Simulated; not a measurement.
A plane-wave DFT run (scalar-relativistic PAW potentials unless the input names others): input and command.

```yaml
crystal:
  lattice:
    - [-3.6685057108, 0.0, 0.0]
    - [-1.8342528554, -3.1770191394, 0.0]
    - [-5.0443787776, -2.9123734451, 11.6526800492]
  atoms:
    - { symbol: SNx, position: [0.2750950473, 0.2750950473, 0.0635303655] }
    - { symbol: Sn, position: [0.1500783806, 0.1500783806, 0.5635303655] }
    - { symbol: S, position: [0.492190778, 0.492190778, 0.190330412] }
    - { symbol: S, position: [-0.2994925553, -0.2994925553, 0.690330412] }
    - { symbol: S, position: [-0.4001315038, -0.4001315038, 0.4364912226] }
    - { symbol: S, position: [-0.8584815038, 0.1415184962, 0.9364912226] }
basis:
  ecutwfc: 420
kpoints:
  mp_grid: { grid: [8, 8, 3] }
hamiltonian:
  xc: pbe
  dispersion: d3bj
scf:
  occupations: { method: gaussian, width: 0.05 }
  max_iter: 75
output:
  forces: true
  eigenvalues: true
  stress: true
```

```bash
dft run input.yaml --threads 2 --pin off --max-ram 5120MiB --backend cpu --events-out ev --progress --plain --runs-dir out
```

Task: What will the program do with this input?

Result: The program refuses it, because of an unknown element (crystal.atoms[0].symbol: "Sn" → "SNx"). With the sound run's settings it is accepted.

Abridged log:
```
Error: YAML parse error: error: line 7 column 17: `SNx` is not an element symbol (H … Og, case-exact)
 --> <input>:7:17
  |
5 |     - [-5.0443787776, -2.9123734451, 11.6526800492]
6 |   atoms:
7 |     - { symbol: SNx, position: [0.2750950473, 0.2750950473, 0.0635303655] }
  |                 ^ `SNx` is not an element symbol (H … Og, case-exact)
8 |     - { symbol: Sn, position: [0.1500783806, 0.1500783806, 0.5635303655] }
9 |     - { symbol: S, position: [0.492190778, 0.492190778, 0.190330412] }
  |
```